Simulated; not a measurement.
**Zn3P2: pressure against volume**

Zn3P2, Pn-3m, a = 5.647 Å. The structure is a COD entry; whether it is the stable form wasn't checked. The program: r2SCAN, PAW, 500 eV, Γ-centred 6×6×6 mesh on 10 atoms, Gaussian smearing 0.10 eV; no spin polarisation. Symmetry fixes shape and atoms, so the cell is only scaled; pressure is positive in compression.

| V (Å³/atom) | P (GPa) |
| --- | --- |
| 15.843 | ? |
| 16.383 | 9.50 |
| 16.923 | 5.80 |
| 17.463 | 2.67 |
| 18.003 | 0.01 |
| 18.543 | -2.24 |
| 19.084 | -4.15 |
| 19.804 | -6.23 |

Q: Take V0 = 18.003 Å³/atom, count pressures from its P0 = 0.01 GPa, fit the third-order Birch–Murnaghan form to the other rows, and predict the missing pressure.

A: With the Eulerian strain f = ½[(V0/V)^(2/3) − 1] and y = (P − P0)/[3f(1 + 2f)^(5/2)], the form is the line y = B0 + 1.5 B0 (B0′ − 4) f. Rows (f, y): 0.03244, 83.3; 0.02105, 82.7; 0.01026, 82.1; -0.00975, 80.8; -0.01906, 80.2; -0.03079, 79.2. Means f = 0.0006917, y = 81.383; Σ(Δf)² = 0.003004, ΣΔfΔy = 0.1927; the slope is their ratio. y = 81.34 + 64.15 f GPa, so B0 = 81.3 GPa and B0′ = 4 + 2 × (64.15)/(3 × 81.34) = 4.53. At V = 15.843, f = 0.04447, y = 84.19 and P = 13.91 GPa. The run gave 13.87 GPa, so the fit is 0.04 GPa too high, a small miss on the scale of the series.

Cost: 8 runs of about 5.1 core-minutes in all, on Arm Neoverse V2 (shared hosts).